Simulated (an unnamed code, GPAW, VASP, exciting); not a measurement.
# One calculation of SiC, 4 ways

```
Si C
1.0
     0.00000    2.17900    2.17900
     2.17900    0.00000    2.17900
     2.17900    2.17900    0.00000
Si C
1 1
Cartesian
  0.0000 0.0000 0.0000
  3.2685 3.2685 3.2685
```

Alike in all runs: task single point; functional PBE; k mesh 10 × 10 × 10; occupations gaussian, width 0.011 eV; no spin polarisation; no spin-orbit coupling. Pressure is positive in compression and, in plane waves, holds the error of the finite cutoff.

```tsv
program and potentials	plane-wave cutoff (eV)	notes	band gap (eV)	pressure (GPa)
exciting, all-electron LAPW+lo, shipped species files, valence relativity iora*	-	-	1.36	-
GPAW, GPAW PAW data sets (gpaw-data 1.2.1)	800	-	1.35	4.51
VASP, PBE PAW files C, Si, 520 eV	520	-	1.36	3.21
unnamed code, all-electron LAPW, scalar-relativistic	-	-	?	?
```

Q: Estimate from the other rows what the run with the unnamed code, all-electron LAPW, scalar-relativistic gave.

A: Band gap 1.36 eV; pressure 3.28 GPa. The other rows, which needn't bracket it: band gap 1.35 to 1.36; pressure 3.21 to 4.51.

Run times:

- exciting: started by `OMP_NUM_THREADS=1 exciting_smp`.
- GPAW: started by `OMP_NUM_THREADS=1 python run.py`.
- VASP: started by `mpirun -np 1 vasp_std > vasp.out`.
- unnamed code: 13 s of wall time on 1 thread of an Intel Xeon at 2.5 GHz (Skylake/Cascade Lake), started by `dft run input.yaml --threads 1 --pin off --max-ram 3072MiB --backend cpu --events-out ev --progress --plain --runs-dir out`.

Each run was timed once on a host shared with other jobs, which can slow it. A run may also have computed things that aren't shown. The unnamed code was a development build.
